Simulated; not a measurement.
# Co3Mo under changes of volume

One of the cells (11.531 Å³/atom); the others are scaled copies at fixed shape and fractional positions:

```
CELL_PARAMETERS angstrom
3.58626 0.00000 0.00000
0.00000 3.58626 0.00000
0.00000 0.00000 3.58626
ATOMIC_POSITIONS crystal
Mo 0.00000 0.00000 0.00000
Co 0.00000 0.50000 0.50000
Co 0.50000 0.00000 0.50000
Co 0.50000 0.50000 0.00000
```

The cell comes from a database or a generator and needn't be the stable form of this composition.

| Item | Value |
| --- | --- |
| Program | unnamed code |
| Functional | PBEsol |
| Potentials or basis | built-in PAW |
| Cutoff | 420 eV (not typed: the program's choice for these potentials) |
| k mesh | 8 × 8 × 8 |
| Occupations | fermi-dirac, width 0.05 eV |
| Spin | collinear spin, ferromagnetic start |
| Starting moments | [1.0, 2.0, 2.0, 2.0] μB |

```tsv
volume (Å³/atom)	energy over the lowest point (meV/atom)	pressure (GPa)	moment (μB per cell)
10.853	?	?	?
11.079	0.00	0.9	0.41
11.305	2.63	-4.8	0.50
11.531	12.83	-9.8	0.58
11.757	29.79	-14.3	0.64
11.983	52.73	-18.3	0.69
```

Task: What does the run at 10.853 Å³/atom give?

Result: Energy over the lowest point 5.81 meV/atom; pressure 7.2 GPa; moment 0.26 μB per cell.

Worked out: A Birch-Murnaghan fit of order 3 (a polynomial in V^(-2/3)) to the other rows has its minimum at 11.12 Å³/atom with B0 = V·E''(V) = 291 GPa and B' = 4.8. It gives 5.90 meV/atom at 10.853 Å³/atom, against the run's 5.81, and -dE/dV = 7.5 GPa, against 7.2. A parabola through the other rows of the moment, of slope 0.499 μB per Å³/atom there, extrapolates to 0.30 μB, against the run's 0.26.

Energies are extrapolated to zero smearing.

Caveats: the PAW data sets come from PBE, with cores solved anew for the run's functional, which leaves a small shift of forces and pressure; the starting moments weren't kept.

Run times: 6 timed runs behind this (PBEsol single point; inputs of 4 atoms) took 18 to 30 s of wall time each (median 29 s), on one thread of Intel Xeon at 2.3 GHz. Launch command: `dft run input.yaml --threads 1 --pin off --max-ram 3584MiB --backend cpu --events-out ev --progress --plain --runs-dir out`. The hosts were shared with other jobs. The program was a development build.
